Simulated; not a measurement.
**Ionic part of the dielectric constant of GaAs at 50 GPa, mode by mode**

Method: DFT PBEsol, scalar-relativistic, plane waves, PAW. Plane waves to 420 eV; Γ-centred k mesh 12×12×12; fixed occupations. No spin polarisation. Phonons by linear response, acoustic sum rule imposed.

The structure is cubic, space group F-43m (No. 216). Conventional cell: a = 5.058 Å, b = 5.058 Å, c = 5.058 Å, α = 90.00°, β = 90.00°, γ = 90.00°. Ga (site symmetry -43m) is surrounded by 4 As at 2.19 Å. Around As (site symmetry -43m) lie 4 Ga at 2.19 Å.

The real crystal has changed phase below this pressure. The run warned that the force constants aren't converged on this k mesh, so the frequencies and all that is formed from them are rough. The bands were filled as in an insulator; under compression the gap may have closed between mesh points.

The primitive cell has V = 32.35 Å³ and ε∞,yy = 10.632. Each polar mode adds Δε = (4.92064×10⁷/V)·S/ν² along y, with S its oscillator strength in e²/amu, ν in cm⁻¹ and V in Å³.

**Question.** From these modes, find each Δε and ε0,yy.
```csv
ν (cm⁻¹),S_yy (e²/amu)
390.2,0.06617
```

**Answer.**
```json
{"ν (cm⁻¹)": "390.2", "Δε": "0.66"}
```

The sum is 0.661, so ε0,yy = 11.29; the run's tensor has 11.29.

**Question.** Where do the longitudinal modes lie for a wave vector along y?

**Answer.** At 402 cm⁻¹. The Lyddane–Sachs–Teller product Π(ν_LO/ν_TO)² = 1.06 matches ε0/ε∞ = 1.06.

Cost: 1 run of about 1.8 core-minutes, on Intel Xeon Platinum 8488C (Sapphire Rapids) (shared hosts).

Within this insulating description, the static dielectric response is overwhelmingly electronic: lattice displacement adds only about 0.66 to an ε∞ of 10.632. That is the pattern expected of a largely covalent III–V semiconductor. The Ga–As bond is only weakly polar, so moving the two sublattices against each other produces a modest dipole, while the readily polarised valence electrons provide most of the screening. Compression probably reduces the ionic share further, because the shortened bonds resist this displacement more strongly and the contribution falls with the square of the frequency. The small separation between the transverse and longitudinal modes has the same origin: a weak dipole, strongly screened, adds little electrostatic restoring force.

With a single polar optical branch in a cubic crystal, the Lyddane–Sachs–Teller agreement follows from the same oscillator strength and frequency, so it confirms internal consistency rather than the accuracy of either. A single pressure can't show how far bond stiffening and any change in effective charge each contribute to the small ionic term.
